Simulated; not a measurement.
## Energy ranking of TlI3 structures

The calculation used an electronic-structure code, DFT PBE, scalar-relativistic, plane waves, PAW. Settings: cutoff 420 eV, Γ-centred meshes no coarser than 0.19 Å⁻¹ for metals and 0.3 Å⁻¹ for insulators (2π included), Gaussian smearing.

These are static lattice energies at zero pressure. The comparison covers the computed candidates alone. The k mesh leaves about 4 meV/atom of noise in metals. Spin–orbit coupling is left out. No run is spin-polarised.

```json
{"#": "1", "started from": "database cell", "space group": "Pnma (No. 62)", "atoms": "16", "V (Å³/atom)": "44.3", "ΔE (meV/atom)": "0", "gap on mesh (eV)": "1.75"}
{"#": "2", "started from": "sites of a reported Cu3Pd cell, changed", "space group": "P4/mmm (No. 123)", "atoms": "4", "V (Å³/atom)": "37.9", "ΔE (meV/atom)": "263", "gap on mesh (eV)": "0.00"}
{"#": "3", "started from": "ReO3 type", "space group": "Pm-3m (No. 221)", "atoms": "4", "V (Å³/atom)": "57.3", "ΔE (meV/atom)": "264", "gap on mesh (eV)": "0.00"}
{"#": "4", "started from": "BiF3 (D0_3) type", "space group": "Fm-3m (No. 225)", "atoms": "4", "V (Å³/atom)": "38.4", "ΔE (meV/atom)": "343", "gap on mesh (eV)": "0.00"}
```

The lowest structure: Space group Pnma (No. 62), orthorhombic, a = 10.581 Å, b = 6.587 Å, c = 10.170 Å. Around Tl lie 8 I at 3.60–4.05 Å and 2 I at 4.28 Å; around I on Wyckoff site c (4 atoms of the primitive cell) lie 1 I at 3.04 Å; I on Wyckoff site c (4 atoms of the primitive cell) is coordinated by 2 I at 2.88–3.04 Å; around I on Wyckoff site c (4 atoms of the primitive cell) lie 1 I at 2.88 Å. Its energy against the elements is -0.326 eV/atom. The zero of energy is the lowest elemental structures computed at the same level; no fitted shifts are applied.

Space group Pnma (No. 62). a = 10.581 Å, b = 6.587 Å, c = 10.170 Å, α = 90.00°, β = 90.00°, γ = 90.00°
```csv
atom,site,symmetry,x,y,z
Tl,4c,.m.,0.3219,0.2500,0.0214
I,4c,.m.,0.1473,0.2500,0.3615
I,4c,.m.,0.3690,0.2500,0.5508
I,4c,.m.,0.5811,0.2500,0.7289
```

The second: Space group P4/mmm (No. 123), tetragonal, a = 6.004 Å, c = 4.210 Å. Around Tl lie 8 I at 3.67 Å, 2 Tl at 4.21 Å and 4 I at 4.25 Å; around I on Wyckoff site e (2 atoms of the primitive cell) lie 4 I at 3.67 Å, 4 Tl at 3.67 Å and 6 I at 4.21–4.25 Å; around I on Wyckoff site c (1 atom of the primitive cell) lie 8 I at 3.67 Å, 2 I at 4.21 Å and 4 Tl at 4.25 Å.

**Question.** Which structure would take over first under pressure, if all were incompressible?

**Answer.** Number 2, P4/mmm (No. 123), has the least ΔE/ΔV: 263 meV/atom over 44.31 − 37.94 Å³/atom, about 6.6 GPa. This crude estimate ignores compression.

Timing: 8 of the runs behind this (inputs of 2 to 16 atoms) took 4.9 s to 2.8 min of wall time each (median 56 s), on 1 to 4 threads of various Arm Neoverse and Intel Xeon processors (where recorded). Launch command of the longest: `dft run input.yaml --threads 1 --pin off --max-ram 2560MiB --backend cpu --events-out ev --progress --plain --runs-dir out`. Some hosts were shared, so the times are rough. The program was a development build.
